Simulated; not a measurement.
# A point defect in Ti

Computed with an electronic-structure code, DFT PBE, scalar-relativistic, plane waves, PAW. (420 eV cutoff, 4×4×3 k-mesh, Gaussian smearing of 0.10 eV, no spin polarisation)

Host crystal, relaxed:

```cif
data_structure
_symmetry_space_group_name_H-M 'P 1'
_symmetry_Int_Tables_number 1
_cell_length_a 4.5795
_cell_length_b 4.5795
_cell_length_c 2.8322
_cell_angle_alpha 90.000
_cell_angle_beta 90.000
_cell_angle_gamma 120.000
_cell_volume 51.44
loop_
_atom_site_label
_atom_site_type_symbol
_atom_site_fract_x
_atom_site_fract_y
_atom_site_fract_z
_atom_site_occupancy
Ti1 Ti 0.00000 0.00000 0.00000 1
Ti2 Ti 0.33333 0.66667 0.50000 1
Ti3 Ti 0.66667 0.33333 0.50000 1
```

Supercell of 27 atoms, rows in host cell vectors: 1 -1 0; -2 -1 0; 0 0 -3. Atoms relax at the host's cell, keeping the symmetry that the supercell leaves at the site. The cell is small, so energies carry finite-size errors of tenths of an eV. The host is a metal. Atoms are taken from and returned to the elements' standard states.

Spin-orbit coupling is left out, which matters for the bands and energies of heavy elements.

The defect is a foreign atom on a Ti site at (0.000, 0.000, 0.000) of the host cell.

| charge | E_f at the valence band top (eV) | moment (μB) | largest move (Å) | atoms near the site |
| --- | --- | --- | --- | --- |
| 0 | 0.15 | 0.00 | 0.06 | 2 Ti at 2.90 Å |

(1) Which element is it? Judge by the nearest distance in charge 0 and covalent radii.
A. K
B. Ba
C. Be
D. Ca
E. Pb

## Answers

(1) E. The nearest neighbour is Ti at 2.90 Å, and the summed covalent radii with Ti are 3.75 Å for Ba, 2.56 Å for Be, 3.36 Å for Ca, 3.63 Å for K, 3.06 Å for Pb, so Pb fits best. Bonds can miss such sums by a tenth of an ångström or more.

This form isn't the element's structure at ambient conditions.

Time and hardware: 4 of the runs behind this took 3.5 to 53 s of wall time each, on 1 to 4 threads of Intel Xeon Platinum 8581C (Emerald Rapids), where recorded. Among them: PBE single point, 7.8 s on 4 threads; PBE relaxation, 53 s on 4 threads. Launch command of the longest: `dft run input.yaml --threads 4 --pin off --max-ram 10240MiB --backend cpu --events-out ev --progress --plain --runs-dir out`. This isn't a like-for-like benchmark. Some machines were shared, so the times are rough. The program was a development build.
